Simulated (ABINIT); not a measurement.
**HfTe2: equation of state with LDA**

Crystal: HfTe2.

```xyz
3
Lattice="3.9924 0.0000 0.0000 -1.9962 3.4575 0.0000 0.0000 0.0000 7.0324" Properties=species:S:1:pos:R:3 pbc="T T T"
Hf    0.0000    0.0000    0.0000
Te    1.9962    1.1525    5.2933
Te    0.0000    2.3050    1.7391
```

The cell is a database's computed one.

| Item | Value |
| --- | --- |
| Program | ABINIT 10.8.3 (patched build) |
| Task | equation of state |
| Functional | LDA |
| Potentials or basis | JTH PAW LDA v2.0 |
| Cutoff | 327 eV |
| k mesh | 8 × 8 × 4 |
| Occupations | fermi-dirac, width 0.05 eV |
| Spin | no spin polarisation |

* Equilibrium volume: 30.41 Å³/atom (rough: see the caveat)
* Bulk modulus at fixed shape and positions: 68 GPa (rough)

Energy against volume, from the lowest point:
| volume (Å³/atom) | energy (meV/atom) |
| --- | --- |
| 30.416 | 0.00 |
| 31.063 | 2.83 |
| 31.711 | 11.03 |
| 32.358 | 23.89 |
| 33.005 | 41.04 |
| 33.652 | 61.93 |
| 34.299 | 86.35 |

Run time: 2.3 min on 1 thread of Arm Neoverse V1, with other jobs on the host, peak memory 0.13 GiB.

Caveat: the cutoff is too short for stress, so the log's stress isn't used; pressures at fixed basis lie under the slope of the energies; the minimum lies near or beyond the end of the volumes run; the cell was scaled at fixed shape and fractional positions, which overstates the stiffness of a crystal with free parameters, most of all of layers and chains. Spin-orbit coupling is left out, which matters for the levels of Hf, Te.
